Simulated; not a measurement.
Ge: the effect of functional

Crystal: Ge.

```
CELL_PARAMETERS angstrom
-2.51243 2.66842 1.44646
2.51243 -2.66842 1.44646
2.51243 2.66842 -1.44646
ATOMIC_POSITIONS crystal
Ge 0.31406 0.06406 0.25000
Ge 0.68594 0.93594 0.75000
```

This isn't the form of Ge at room conditions, which is diamond.

The cell isn't the ideal one: volume scaled by 1.02.

Alike in all runs:

* Program: an electronic-structure code
* Task: single point
* Potentials or basis: all-electron LAPW, scalar-relativistic
* Basis error allowed: 0.001 eV/atom
* k mesh: 11 × 11 × 11
* Occupations: fermi-dirac, width 0.05 eV
* Spin: no spin polarisation

```csv
functional,cutoff,pressure (GPa),largest force (eV/Å)
LDA,249 eV (chosen from the basis error),?,?
PBEsol,248 eV (chosen from the basis error),-3.7,0.06
r2SCAN,248 eV (chosen from the basis error),-2.7,0.10
```

Q: What does the run with functional LDA give?

A: Pressure -5.4 GPa; largest force 0.07 eV/Å.

Wall times with 2 atoms in the input: PBEsol single point, 21 s; LDA single point, 22 s; r2SCAN single point, 23 s. They ran on one thread of Intel Xeon 6975P-C (Granite Rapids). This isn't a like-for-like benchmark. The hosts were shared with other jobs. The program was a development build.
